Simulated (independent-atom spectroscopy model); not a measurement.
## Neutron scattering length density of MgSiN₂

Material: MgSiN₂, density 3.144 g/cm³ (from a cell in the Crystallography Open Database). Computed from tabulated neutron scattering lengths and cross sections; absorption goes as the wavelength, and magnetic scattering is left out.

Input settings:

```yaml
task: "neutron"
elements: ["Mg", "Si", "N"]
counts: [1, 1, 2]
density: 3.144   # g/cm^3
wavelength: 2.36   # A
hydrogen: "none present"
```

Wavelength 2.36 Å.

```
Scattering length density                                : 6.65 × 10⁻⁶ Å⁻²
Critical q                                               : 0.0183 Å⁻¹
Absorption coefficient                                   : 0.125 cm⁻¹
Incoherent coefficient                                   : 0.0255 cm⁻¹
N × coherent cross section (no crystal structure)        : 0.655 cm⁻¹
1/e length, absorption and incoherent                    : 66.6 mm
X-ray scattering length density at Cu Kα (rₑNΣf₁, Henke) : 26.9 × 10⁻⁶ Å⁻²
```
